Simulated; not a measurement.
The cell is KMgH3 (started from an entry of an open crystallographic database) with hydrogen sites as listed; cell and atoms were relaxed with r2SCAN. The symmetry is Pm-3m (No. 221, cubic); conventional cell a = 3.992 Å, 12.72 Å³ an atom. Around K lie 12 H at 2.82 Å; around Mg lie 6 H at 2.00 Å; around H lie 2 Mg at 2.00 Å and 4 K at 2.82 Å.

```
K Mg H
1.0
     3.99199    0.00000    0.00000
     0.00000    3.99199    0.00000
     0.00000    0.00000    3.99199
K Mg H
1 1 3
Direct
  0.00000 0.00000 0.00000
  0.50000 0.50000 0.50000
  0.00000 0.50000 0.50000
  0.50000 0.00000 0.50000
  0.50000 0.50000 0.00000
```

The questions ask for values computed with a plane-wave code on this geometry. No spin polarisation and no zero-point or thermal motion.

Given (6×6×6 mesh): With PBE the valence top lies at X and the conduction bottom at R, 2.54 eV higher; the smallest vertical gap, at R, is 4.63 eV.

Problem. How does the gap change from PBE to LDA (6×6×6)?

Solution. The LDA gap is indirect, 2.14 eV (X to R), below the direct gap of 4.34 eV at R. The gap differs by -0.40 eV from PBE's.

Problem. Estimate the gap with r2SCAN on 6×6×6.

Solution. With r2SCAN the valence top lies at X and the conduction bottom at R, 3.20 eV higher; the smallest vertical gap, at R, is 5.30 eV. The gap differs by +0.67 eV from PBE's.

Problem. Estimate the gap with HSE06 on 4×4×4.

Solution. The HSE06 gap is indirect, 3.56 eV (X to R), below the direct gap of 5.86 eV at R. The gap differs by +1.03 eV from PBE's.

Problem. Order these levels by the gap that they give, smallest first.
A. PBE
B. r2SCAN0
C. PBE0
D. HSE06
E. r2SCAN
F. DDH-PBE0
G. LDA

Solution. G (2.14 eV), A (2.54 eV), E (3.20 eV), D (3.56 eV), C (4.28 eV), F (4.51 eV), B (4.74 eV).

Problem. What are ε∞ and the Born charges with r2SCAN?

Solution. ε∞: 3.29 in all directions. Born charges, averaged over directions: K +0.98, Mg +1.88, H -0.95 e. The program notes that the ground state's band table doesn't vouch for all the bands that the response reads.

Problem. Relaxed again with PBEsol, is the cell stable at the zone centre, and where do its optical modes lie?

Solution. All optical modes at Γ are real, from 188 to 1209 cm⁻¹ without the longitudinal term; this says nothing of other wave vectors. With the long-range field the highest mode reaches 1309 cm⁻¹.

The meshes of the hybrids are coarse, so their gaps aren't converged to the digits shown.

Run times: 13 timed runs behind this took 0.75 to 15 s of wall time each (median 6.8 s), on 2 threads of AMD EPYC 7R13 (Zen 3), plus one NVIDIA H100 GPU for 7 of the runs. For example: LDA single point (5 atoms), 0.75 s on 2 threads; PBE relaxation (5 atoms), 1.2 s on 2 threads; PBEsol relaxation (5 atoms), 1.7 s on 2 threads; r2SCAN relaxation (5 atoms), 4.3 s on 2 threads; HSE06 single point (5 atoms), 8.6 s on one NVIDIA H100 GPU, with 2 threads; PBEsol phonon run, 14 s on one NVIDIA H100 GPU, with 2 threads. This isn't a like-for-like benchmark. The hosts were shared, and the program was a development build.
